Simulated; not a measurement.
Here is a calculation.

input.yaml

```yaml
crystal:
  lattice:
    - [3.2478306547, 0.0, 0.0]
    - [-1.6239153274, 2.8127038542, 0.0]
    - [0.0, 0.0, 22.77338267]
  atoms:
    - { symbol: W, position: [0.3333333333, 0.6666666667, 0.4513228] }
    - { symbol: W, position: [0.0, 0.0, 0.15054715] }
    - { symbol: Se, position: [0.0, 0.0, 0.37720394] }
    - { symbol: Se, position: [0.0, 0.0, 0.52538137] }
    - { symbol: S, position: [0.3333333333, 0.6666666667, 0.21810246] }
    - { symbol: S, position: [0.3333333333, 0.6666666667, 0.08304627] }
hamiltonian:
  xc: lda
  pseudopotentials: { kind: paw }
kpoints:
  mp_grid: { grid: [9, 9, 2] }
scf:
  occupations: { method: fermi_dirac, width: 0.05 }
output:
  forces: true
  stress: true
  eigenvalues: true
relax:
  f_tol: 0.01
  max_steps: 40
  cell: { stress_tol: 0.05 }
```

Potentials or basis: built-in PAW.

Command:

```console
$ dft run input.yaml --threads 2 --pin off --max-ram 5632MiB --backend cpu --events-out ev --progress --plain --runs-dir out
```

Question: Predict the band gap on the k mesh.

Answer: 1.06 eV, direct.

Question: Estimate the relaxed cell.

Answer: a = 3.185 Å, b = 3.185 Å, c = 21.894 Å, α = 90.00°, β = 90.00°, γ = 120.00°.

Step by step:
```
step  energy change (eV)  largest force (eV/Å)  volume (Å³)
   1              0.0000                0.3979       208.04
   2             -0.1079                0.1620       198.58
   3             -0.1272                0.0590       194.62
   4             -0.1296                0.0511       194.07
   5             -0.1331                0.0134       192.71
   6             -0.1332                0.0413       192.31
   7             -0.1333                0.0010       192.35
   8             -0.1317                0.0005       192.35
```

Caveat: odd divisions of the mesh miss points on the zone boundary, where band edges often lie, so the gap on the mesh can be too wide; the plane-wave basis is chosen anew once the cell has moved, so the energies of steps on either side of that aren't comparable; spin-orbit coupling is left out, which moves the levels of the heavy elements; the PAW data sets come from PBE, with cores solved anew for the run's functional, which leaves a small shift of forces and pressure; without dispersion, layers of such crystals drift apart on relaxing, which shifts levels and gaps; volumes and pressures include the vacuum.

Timing: a run of the LDA cell relaxation behind this (6 atoms in its input) took 98 s on 2 threads of AMD EPYC 7R43 (Zen 3), with a peak memory of 0.61 GiB. The host was shared, and the program was a development build.
